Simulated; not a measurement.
Straining MnAl

Theory: DFT PBEsol, scalar-relativistic, plane waves, PAW. Settings: 420 eV cutoff, 16×16×12 k-mesh, Gaussian smearing of 0.10 eV, collinear spin.

Reference structure (relaxed):

```yaml
crystal:
  lattice:
    - [2.73313, 0.00000, 0.00000]
    - [0.00000, 2.73313, 0.00000]
    - [0.00000, 0.00000, 3.40861]
  atoms:
    - { symbol: Mn, position: [0.50000, 0.50000, 0.50000] }
    - { symbol: Al, position: [0.00000, 0.00000, 0.00000] }
```

Deformation: uniaxial strain along a, with the lengths of b and c and the atoms relaxed and the angles held, all within the symmetry that the strain leaves. Energies are extrapolated to zero smearing.

```
strain (%)  ΔE (meV/atom) a (Å) b (Å) c (Å) moment (μB/cell)
      -2.0            4.0  2.678  2.725  3.465              2.25
      -1.0            1.0  2.706  2.729  3.436              2.24
      +0.0            0.0  2.733  2.733  3.409              2.24
      +1.0            0.8  2.760  2.736  3.383              2.24
      +2.0            3.4  2.788  2.739  3.358              2.23
```

Question: What stiffness (1/V) d²E/dε² at zero strain does a cubic fit over all points give?

Answer: A cubic fit gives (1/V) d²E/dε² = 231 GPa at zero strain (Young's modulus along this axis, angles held).

Question: How does the free axis b answer a small strain?

Answer: Between the innermost points its strain is 0.13 times the applied one.

Wall time of the runs with 2 atoms in the input, where recorded: PBEsol single point, 17 s; PBEsol cell relaxation (4 runs), 1.8 to 2 min each. They ran on one thread (processor not recorded). Each time covers all that its run computed. The program was a development build.
